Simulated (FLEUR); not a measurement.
Runs of FLEUR MaX-R8.1 (later development tree) on CsH. It takes space group Fm-3m (No. 225, cubic). Conventional cell: a = 6.376 Å, b = 6.376 Å, c = 6.376 Å, α = 90.00°, β = 90.00°, γ = 90.00°. Cs (site symmetry m-3m) is surrounded by 6 H at 3.19 Å. H (site symmetry m-3m) has 6 Cs at 3.19 Å as nearest neighbours. 

```tsv
task	level	k mesh	muffin-tin radii	max iterations	mixing factor	mixer	mixer history	mesh quality	gap on the mesh (eV)
band structure	LDA	7 × 7 × 7	Cs 2.66, H 2.66 bohr	60	0.05	Anderson	15	not flagged	2.24
single point	HSE06	4 × 4 × 4	Cs 2.66, H 2.66 bohr	30	0.05	Anderson	15	coarse	3.26
band structure	r2SCAN	7 × 7 × 7	Cs 2.66, H 2.66 bohr	80	0.05	Anderson	30	not flagged	(a)
band structure	PBEsol	7 × 7 × 7	Cs 2.66, H 2.66 bohr	60	0.05	Anderson	15	not flagged	2.41
```

Alike in all rows: potentials or basis all-electron, FLAPW; no spin polarisation; cell as given; smearing fermi-dirac 0.05 eV; kmax 4.1 1/bohr.

Problem. Fill in the values left out.

Solution. (a) 2.93.

Caveats: some runs use coarse meshes; spin-orbit coupling is left out, which moves the levels of the heavy elements; the mesh misses the band edges, which the band path finds closer together (some runs); core states are solved in the semilocal potential (some runs); the meta-GGA is that of a development version, with a GGA for the radial functions and cores and without core tails (some runs).

A k mesh can miss the band edges, and the runs leave out spin-orbit coupling on Cs.

Not every run made on this cell is shown here.

Wall time of the runs with 2 atoms in the input: PBEsol band structure, 53 s on one thread; LDA band structure, 53 s on one thread; r2SCAN band structure, 98 s on one thread; HSE06 single point, 11 min on 2 threads. They ran on various AMD EPYC, Arm Neoverse and Intel Xeon processors. The times give a sense of scale, and aren't a controlled comparison. The hosts were shared, so the times are rough.
